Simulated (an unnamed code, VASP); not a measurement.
Given: the input of a run of VASP 6.6.1 on YbH3.

Contents of INCAR:

```
ALGO = Normal
EDIFF = 1E-7
ENCUT = 520
GGA = PE
ISIF = 2
ISMEAR = -1
ISPIN = 2
LASPH = T
LCHARG = F
LMAXMIX = 6
LORBIT = 11
LREAL = F
LWAVE = F
MAGMOM = 1 0 0 0
NBANDS = 26
NELM = 100
PREC = Accurate
SIGMA = 0.05
```

The input KPOINTS:

```
k-points
0
Gamma
  9 9 9
```

File POSCAR:

```
YbH3
1.0
    0.0000000000      2.6392508653      2.6392508653
    2.6392508653      0.0000000000      2.6392508653
    2.6392508653      2.6392508653      0.0000000000
Yb H
1 3
Direct
    0.0000000000      0.0000000000      0.0000000000
    0.5000000000      0.5000000000      0.5000000000
    0.2500000000      0.2500000000      0.2500000000
    0.7500000000      0.7500000000      0.7500000000
```

Potentials or basis: VASP PAW PBE potentials, release 64 (Yb, H).

Launch:

```console
$ cat potpaw_PBE.64/Yb/POTCAR potpaw_PBE.64/H/POTCAR > POTCAR
$ mpirun -np 1 vasp_std > vasp.out
```

Q: Set up the same calculation for the unnamed code. Potentials there: unnamed-code PAW.

A: As run (the cutoff follows the program's own potentials):

Contents of input.yaml:

```yaml
crystal:
  lattice:
    - [0.0, 2.6392508653, 2.6392508653]
    - [2.6392508653, 0.0, 2.6392508653]
    - [2.6392508653, 2.6392508653, 0.0]
  atoms:
    - { symbol: Yb, position: [0.0, 0.0, 0.0], spin: 1.0 }
    - { symbol: H, position: [0.5, 0.5, 0.5] }
    - { symbol: H, position: [0.25, 0.25, 0.25] }
    - { symbol: H, position: [0.75, 0.75, 0.75] }
hamiltonian:
  xc: pbe
  pseudopotentials: { kind: paw }
magnetization:
  spin_polarized: true
kpoints:
  mp_grid: { grid: [9, 9, 9] }
scf:
  occupations: { method: fermi_dirac, width: 0.05 }
output:
  forces: true
  stress: true
  eigenvalues: true
```

Potentials or basis: unnamed-code PAW.

Run with:

```bash
$ dft run input.yaml --threads 2 --pin off --max-ram 5120MiB --backend cpu --events-out ev --progress --plain --runs-dir out
```

Both were run:

|  | VASP | unnamed code | unnamed code less VASP |
| --- | --- | --- | --- |
| gap on the k mesh at the Fermi level (eV) | none | none | - |
| pressure (GPa) | -7.7 | -7.6 | +0.15 |
| net moment per atom (μB) | 0.05 | 0.05 | -0.002 |
| size of the moment on the site where the two differ most (μB) | 0.18 | 0.17 | -0.009 |

Site moments also hang on the region over which each program counts them. A gap of «none» marks a metal or a gap that the smearing closes.

Caveats: spin-orbit coupling is left out, which moves the levels of the heavy elements; without U or exact exchange the f levels are misplaced, which can close gaps and shift moments and volumes. The state reached can hang on the start; a lower one may exist.

Time and hardware:

- unnamed code: 2.3 s of wall time on 2 threads of an Arm Neoverse V2, started by `dft run input.yaml --threads 2 --pin off --max-ram 5120MiB --backend cpu --events-out ev --progress --plain --runs-dir out`.

Each run was timed once on a shared host, so it is rough. A time includes anything else that the run computed. The unnamed code was a development build. These times show the scale of the cost.
